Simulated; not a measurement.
# How much do the gradients of Sr3MgSi2O8 depend on the method?

Cell: a computed structure from the Materials Project (it need not be an observed phase), atoms as given.

```cif
data_Sr3MgSi2O8
_symmetry_space_group_name_H-M 'C2/c'
_symmetry_Int_Tables_number 15
_cell_length_a 9.5796
_cell_length_b 5.5114
_cell_length_c 14.0353
_cell_angle_alpha 90.000
_cell_angle_beta 90.898
_cell_angle_gamma 90.000
loop_
_atom_site_label
_atom_site_type_symbol
_atom_site_symmetry_multiplicity
_atom_site_Wyckoff_symbol
_atom_site_fract_x
_atom_site_fract_y
_atom_site_fract_z
Sr1 Sr 4 e 0.5000 0.5586 0.2500
Sr3 Sr 8 f 0.6703 0.9867 0.5882
Mg Mg 4 a 0.0000 0.0000 0.5000
Si Si 8 f 0.6591 0.0138 0.3654
O13 O 8 f 0.5752 0.7952 0.4237
O15 O 8 f 0.1847 0.0317 0.0824
O17 O 8 f 0.6684 0.9305 0.2549
O23 O 8 f 0.4206 0.7332 0.6134
```

One atom of each set is listed; the run and its k-mesh use a cell of 28 atoms with edges of 5.53, 5.53, 14.04 Å.

First run. Computed with an electronic-structure code: DFT, PBE, plane waves and PAW, scalar-relativistic, 420 eV cutoff, Γ-centred 5×5×2 k-points, Fermi–Dirac smearing 0.02 eV.

```tsv
site	V_zz (10²¹ V/m²)	η
Sr1	5.09	0.14
Sr3	-6.19	0.46
Mg	0.81	0.56
Si	-2.50	0.66
O13	4.48	0.13
O15	4.50	0.04
O17	4.24	0.14
O23	4.09	0.12
```

Second run. The same atoms and settings, except that the functional is r2SCAN and the cutoff is 500 eV.

Task: Given the first result, estimate the second.

Result: 

```json
{"site": "Sr1", "V_zz": "5.33", "η": "0.13", "change of V_zz": "+0.24"}
{"site": "Sr3", "V_zz": "-6.42", "η": "0.47", "change of V_zz": "-0.23"}
{"site": "Mg", "V_zz": "0.85", "η": "0.57", "change of V_zz": "+0.04"}
{"site": "Si", "V_zz": "-2.51", "η": "0.65", "change of V_zz": "-0.01"}
{"site": "O13", "V_zz": "4.52", "η": "0.14", "change of V_zz": "+0.04"}
{"site": "O15", "V_zz": "4.53", "η": "0.05", "change of V_zz": "+0.03"}
{"site": "O17", "V_zz": "4.13", "η": "0.16", "change of V_zz": "-0.11"}
{"site": "O23", "V_zz": "4.07", "η": "0.11", "change of V_zz": "-0.02"}
```

The largest change of V_zz is on Sr1, from 5.09 to 5.33. In per cent, |V_zz| changes by +4 to +5 on Sr, +5 on Mg, +1 on Si, -2 to +1 on O (all sites that start above 0.5).

Without spin–orbit coupling (the program notes it for Sr) the gradients can shift by some per cent, and by up to a factor of two, as the program warns.
For the first run: The largest force is 1.1 eV/Å, so the atoms aren't at the calculated equilibrium and relaxing them would move these values.
For the second run: At this cell the principal stresses reach 5 GPa in size with r2SCAN, which can matter for small gradients. The largest force is 0.9 eV/Å, so the atoms aren't at the calculated equilibrium and relaxing them would move these values.

Of two timed runs behind this (inputs of 28 atoms), the shorter took 98 s of wall time and the longer 3.4 min, on one thread of Arm Neoverse V1. Launch command: `dft run input.yaml --threads 1 --pin off --max-ram 2560MiB --backend cpu --events-out ev --progress --plain --runs-dir out`. The hosts were shared, and the program was a development build.
